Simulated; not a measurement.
Input and command of a calculation (plane waves; scalar-relativistic PAW potentials unless the input names others):

```yaml
crystal:
  lattice:
    - [3.0759982064, 0.0, 0.0]
    - [-1.5379991032, 2.6638925888, 0.0]
    - [0.0, 0.0, 5.048]
  atoms:
    - { symbol: Si, position: [0.3614876217, 0.7229752433, 0.0] }
    - { symbol: Si, position: [0.6385123783, 0.2770247567, 0.5] }
    - { symbol: C, position: [0.3077893583, 0.6155787167, 0.385] }
    - { symbol: C, position: [0.6922106417, 0.3844212833, 0.885] }
basis:
  ecutwfc: 420
kpoints:
  mp_grid: { grid: [12, 12, 6] }
hamiltonian:
  xc: lda
scf:
  occupations: { method: fermi_dirac, width: 1.0 }
  max_iter: 75
output:
  forces: true
  eigenvalues: true
  stress: true
```

```bash
dft run input.yaml --threads 2 --pin off --max-ram 5120MiB --backend cpu --events-out ev --progress --plain --runs-dir out
```

Abridged log:
```
band count auto-derived: 17 (N_el = 16.0; filled up to band 8; 12 by the electrons, moments and atoms)
Pseudopotentials: kind: paw
Pseudopotential: Si, paw, valence charge 4, recommended cutoff 420 eV (normal)
Pseudopotential: C, paw, valence charge 4, recommended cutoff 420 eV (normal)
Functional definition: SPW92
Crystal: 4 atoms, lattice volume = 41.364 Å³
Basis set: ecut = 420 eV, 785 PW (Γ)
Bands: 17, of which v1, the nominal top of the filled ones, is band 8 counted from 1 (7 counted from 0)
Symmetry: 4 space group operations
Space group: Cmc21 (ITA 36), of the structure as read, at distance tolerance 3.5e-5 Å
k-points: 172 of 864 (time reversal used)
Initial density: superposition of atomic densities (neutral atoms: chi_scale 0, normalization atom), corrected by the library's trained network
Initial wavefunctions: pseudopotential atomic-orbital guess
Functional: x = slater, c = lda
SCF iter   1: F=—  HF=-1704.699424 eV  |F-HF|=—  |Δ(HF+E_count)|=         —  Δρ=1.42e-2  dr2=1.06e-1  ethr=1.77e-3  ⟨swp⟩=5.0  Hψ=16507  notcnv=0
SCF iter   2: F=—  HF=-1704.681444 eV  |F-HF|=—  |Δ(HF+E_count)|=   1.80e-2  Δρ=8.89e-3  dr2=4.24e-2  ethr=6.63e-4  ⟨swp⟩=1.0  Hψ=4300  notcnv=0
SCF iter   3: F=—  HF=-1704.668895 eV  |F-HF|=—  |Δ(HF+E_count)|=   1.25e-2  Δρ=6.27e-4  dr2=1.63e-4  ethr=2.65e-4  ⟨swp⟩=2.0  Hψ=4136  notcnv=0
SCF iter   4: F=—  HF=-1704.668859 eV  |F-HF|=—  |Δ(HF+E_count)|=   3.60e-5  Δρ=9.64e-5  dr2=2.20e-6  ethr=1.02e-6  ⟨swp⟩=2.6  Hψ=5444  notcnv=0
SCF iter   5: F=—  HF=-1704.668860 eV  |F-HF|=—  |Δ(HF+E_count)|=   1.06e-6  Δρ=1.69e-5  dr2=1.24e-7  ethr=1.37e-8  ⟨swp⟩=2.2  Hψ=4713  notcnv=0
SCF iter   6: F=-1704.668860 eV  HF=-1704.668860 eV  |F-HF|=2.17e-9  |Δ(HF+E_count)|=   3.65e-8  Δρ=2.74e-6  dr2=3.14e-9  ethr=6.25e-10  ⟨swp⟩=5.3  Hψ=11532  notcnv=0
SCF 1 converged in 6 iterations: F = -1704.668860 eV  dr2 = 3.14e-9
SCF converged after 6 iterations
Free energy (F): -1704.668860 eV
Harris-Foulkes:  -1704.668860 eV  (|F-HF|=2.17e-9)
Internal energy: -1702.698909 eV  (E = F + TS)
E sigma→0 (E₀):  -1703.683884 eV
Entropy (-TS):   -1.969951 eV (-492.488 meV/atom)
Fermi energy:    10.749487 eV
--- Forces (eV/Å), atoms counted from 1 ---
  atom   1  Si     0.00000000    -0.94395676     0.80235496
  atom   2  Si     0.00000000     0.94395676     0.80235496
  atom   3  C      0.00000000     0.29896443    -0.80235744
  atom   4  C      0.00000000    -0.29896443    -0.80235744
--- Stress (GPa, compression-positive) ---
        0.780249       0.000000       0.000000
        0.000000      -0.651273       0.000000
        0.000000       0.000000      -3.987769
  P = ⅓ Tr σ = -1.2863 GPa (-12.863 kbar)
```

What is wrong with this input?

The fault is a smearing of electronvolts (scf.occupations: {"method": "gaussian", "width": 0.05} → {"method": "fermi_dirac", "width": 1.0}, the first being the value of the sound run). Setting it back cures it. The run converged all the same, with an energy at zero smearing 111 meV/atom above the reference's, pressure -1.29 GPa, largest force 1.239 eV/Å, gap on the mesh 2.04 eV, so convergence alone doesn't show that an input is right. A reference run from the same start on usual settings converged with pressure -4.40 GPa, largest force 1.339 eV/Å, gap on the mesh 1.93 eV.

Time: 6.5 s on 2 threads of Intel(R) Xeon(R) Platinum 8259CL CPU @ 2.50GHz (Skylake/Cascade Lake) (shared host), peak memory 0.46 GiB.